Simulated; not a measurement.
HfCl3 in its lowest state found on the top face of a (111) slab of Al (Fm-3m (No. 225)), 4 planes, outer planes Al (top) and Al (bottom); 1 a cell of 27.47 Å², its atoms last:

```xyz
20
Lattice="5.6324 0.0000 0.0000 -2.8162 4.8778 0.0000 0.0000 0.0000 26.6952" Properties=species:S:1:pos:R:3 pbc="T T T"
Al    1.4081    0.8130    8.5000
Al    0.0000    3.2519    8.5000
Al    4.2243    0.8130    8.5000
Al    2.8162    3.2519    8.5000
Al    2.8162    1.6259   10.7994
Al    1.4081    4.0649   10.7994
Al    0.0000    1.6259   10.7994
Al   -1.4081    4.0649   10.7994
Al   -1.4043    2.4486   13.0797
Al    0.0102   -0.0174   13.0908
Al    1.4114    2.4487   13.0911
Al    2.8255   -0.0134   13.0521
Al   -0.0034    3.2080   15.4329
Al    1.4542    0.7979   15.3351
Al    2.8311    3.2735   15.4837
Al    4.2002    0.8077   15.3238
Hf    0.0818    0.2490   17.8770
Cl   -2.1594    0.7666   18.3243
Cl    0.8052   -0.9711   19.7124
Cl    0.7580    2.4716   18.3013
```

Method: DFT PBE+D3(BJ), scalar-relativistic, plane waves, PAW. Cutoff 420 eV; k points 6×6×1 on the computed 20-atom cell (Γ-centred); Gaussian smearing, width 0.10 eV; no spin polarisation. A dipole correction removes the field between periodic images along c.

The clean top face has a work function of 4.06 eV. Adsorption changes the slab's dipole along +c by Δp = -0.1786 e·Å a cell (-0.86 D an adsorbate).

**Question.** What change of work function does the Helmholtz equation give?

**Answer.** A sheet of dipoles makes a step in an electron's potential energy of −e·Δp/(ε0·A), and e/ε0 = 180.95 eV·Å for Δp in e·Å: −180.95 × (-0.1786)/27.47 = +1.18 eV. This is the change of φ(top) − φ(bottom). If the bottom face is unmoved, φ(top) becomes 5.23 eV.

**Question.** How does that compare with the calculation?

**Answer.** φ(top) changes by +1.15 eV and φ(bottom) by -0.02 eV, so their difference changes by +1.17 eV. The bottom face hardly moves.

**Question.** What does the sign say about the electrons?

**Answer.** The change of dipole points into the surface (negative end outward), so the work function rises. The molecule's own dipole can set this sign. Δp also holds the adsorbate's own dipole and the moves of the surface atoms, so it isn't a charge transfer alone.

Spin-orbit coupling is left out, which matters for the bands of heavy elements. Spin polarisation was left out, and a magnetic state may lie lower.

Wall time of the runs, where recorded: PBE+D3(BJ) cell relaxation, 2.6 s on 2 threads; PBE+D3(BJ) relaxation (5 runs, 4 to 20 atoms), 33 s to 14 min each on 1 to 2 threads. They ran on various Intel Xeon processors (where recorded). Launch command of the longest: `dft run input.yaml --threads 2 --pin off --max-ram 5120MiB --backend cpu --events-out ev --progress --plain --runs-dir out`. Each time covers all that its run computed. Some hosts were shared, and the program was a development build.
